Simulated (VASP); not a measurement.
Set up this calculation in VASP 6.6.1, as the native input.

- Task: single point
- Functional: PBE
- Potentials or basis: VASP PAW PBE potentials, release 64 (Pt, Fe)
- Cutoff: 520 eV
- k mesh: 7 × 7 × 7
- Occupations: fermi-dirac, width 0.05 eV
- Spin: collinear spin, ferromagnetic start
- Starting moments: [0.0, 0.0, 0.0, 3.0] μB
- Further INCAR settings: ALGO = Normal; EDIFF = 1e-07; NBANDS = 31

The structure of FePt3 (Isoferroplatinum) lies in POSCAR:

```
FePt3
1.0
    3.8640000000      0.0000000000      0.0000000000
    0.0000000000      3.8640000000      0.0000000000
    0.0000000000      0.0000000000      3.8640000000
Pt Fe
3 1
Direct
    0.5000000000      0.5000000000      0.0000000000
    0.5000000000      0.0000000000      0.5000000000
    0.0000000000      0.5000000000      0.5000000000
    0.0000000000      0.0000000000      0.0000000000
```

One way to write it, as run:

INCAR

```
SYSTEM = FePt3
PREC     = Accurate       ! precision mode
ENCUT    = 520            ! plane-wave cutoff, eV
EDIFF    = 1E-7           ! SCF threshold, eV
ISMEAR   = -1             ! smearing method
SIGMA    = 0.05           ! smearing width, eV
LREAL    = .False.        ! projectors in reciprocal space
LASPH    = .True.         ! aspherical terms in the spheres
NELM     = 100            ! most SCF steps
ALGO     = Normal         ! electronic algorithm
ISIF     = 2              ! what is computed and relaxed
LWAVE    = .False.        ! write WAVECAR
LCHARG   = .False.        ! write CHGCAR
ISPIN    = 2              ! spin polarisation
MAGMOM   = 0 0 0 3        ! initial moments
LORBIT   = 11             ! projections on sites
LMAXMIX  = 4              ! l up to which the mixer works
GGA      = PE             ! functional
NBANDS   = 31             ! bands
```

KPOINTS

```
regular mesh
0
Gamma
  7 7 7
  0 0 0
```

Potentials or basis: VASP PAW PBE potentials, release 64 (Pt, Fe).

Command:

```console
$ cat potpaw_PBE.64/Pt/POTCAR potpaw_PBE.64/Fe/POTCAR > POTCAR
$ mpirun -np 1 vasp_std > vasp.out
```

It gave:

```
Pressure                                              : 8.7 GPa
Band gap on the k mesh                                : none (metal or under the smearing width)
Net moment                                            : 4.25 μB per cell
Site moments                                          : Pt +0.34; Fe +3.19 μB
Valence electrons inside the program's atomic spheres : Pt 9.39; Fe 6.88
```

Run time: 3 min on 1 thread of AMD EPYC 7R43 64-Core Processor (Zen 3), with other jobs on the host, peak memory 0.18 GiB.
